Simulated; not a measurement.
Defect calculation, host LiBr

All numbers below come from an electronic-structure code, DFT PBE, scalar-relativistic, plane waves, PAW. Run with 420 eV cutoff, 2×2×2 k-mesh, shifted by half a step, Gaussian smearing of 0.01 eV, collinear spin in charge -1 alone.

Host crystal, relaxed:

```yaml
crystal:
  lattice:
    - [0.00000, 2.75445, 2.75445]
    - [2.75445, 0.00000, 2.75445]
    - [2.75445, 2.75445, 0.00000]
  atoms:
    - { symbol: Li, position: [0.00000, 0.00000, 0.00000] }
    - { symbol: Br, position: [0.50000, 0.50000, 0.50000] }
```

Supercell of 32 atoms, rows in host cell vectors: -3 1 1; 1 1 -3; 1 -3 1. Atoms relax at the host's cell, keeping the symmetry that the supercell leaves at the site. The cell is small, so energies carry finite-size errors of tenths of an eV. The host's Kohn–Sham gap is 4.91 eV. Atoms are taken from and returned to the elements' standard states. Charged cells are corrected for image charges with the computed static dielectric tensor (mean 17.6) and aligned with the host's potential at far atoms (alignment terms reach 0.53 eV; the program doubts the alignment in some charges, where it is up to 0.53 eV). No band-filling term is added, and the Fermi level counts from the host's valence band top.

The defect is a foreign atom on a Br site at (0.500, 0.500, 0.500) of the host cell.

```json
{"charge": "0", "E_f at the valence band top (eV)": "5.07", "over the neutral state (eV)": "0.00", "moment (μB)": "0.00", "largest move (Å)": "0.14", "atoms near the site": "6 Li at 2.90 Å"}
{"charge": "-1", "E_f at the valence band top (eV)": "10.13", "over the neutral state (eV)": "5.06", "moment (μB)": "1.00", "largest move (Å)": "0.06", "atoms near the site": "6 Li at 2.79 Å"}
{"charge": "-2", "E_f at the valence band top (eV)": "15.59", "over the neutral state (eV)": "10.52", "moment (μB)": "0.00", "largest move (Å)": "0.09", "atoms near the site": "6 Li at 2.68 Å"}
```

Among the charges computed the stable one is 0 at the valence band top and stays so across the gap. In charge -1, -2 the extra carrier would gain by moving to a band edge of the host, so it isn't bound in the gap. In charge -1, -2 the cell has partly filled bands: a level of the defect may be part filled, the carrier may sit in the host's bands, or levels may cross between the k points, so transitions that involve it are doubtful. Without the alignment that the program doubts, the level (0/-1) would lie at 4.78 eV, inside the gap, so these runs don't decide whether the defect changes charge there.

(1) Which element is it? Judge by the nearest distance in charge 0 and covalent radii.
A. N
B. P
C. Li
D. F
E. Be

Answers

(1) C. The nearest neighbour is Li at 2.90 Å, and the summed covalent radii with Li are 2.24 Å for Be, 1.85 Å for F, 2.56 Å for Li, 1.99 Å for N, 2.35 Å for P, so Li fits best. Bonds can miss such sums by a tenth of an ångström or more.

Time and hardware: 6 of the runs behind this took 3.3 to 37 s of wall time each (median 12 s), on 1 to 4 threads of Arm Neoverse V1 or Arm Neoverse V2 (where recorded). Among them: PBE single point, 4.2 s on 4 threads; PBE relaxation (3 runs), 13 to 37 s each on 4 threads. Launch command of the longest: `dft run input.yaml --threads 4 --pin off --max-ram 6144MiB --backend cpu --events-out ev --progress --plain --runs-dir out`. Each time covers all that its run computed. Some machines were shared with other jobs. The program was a development build.
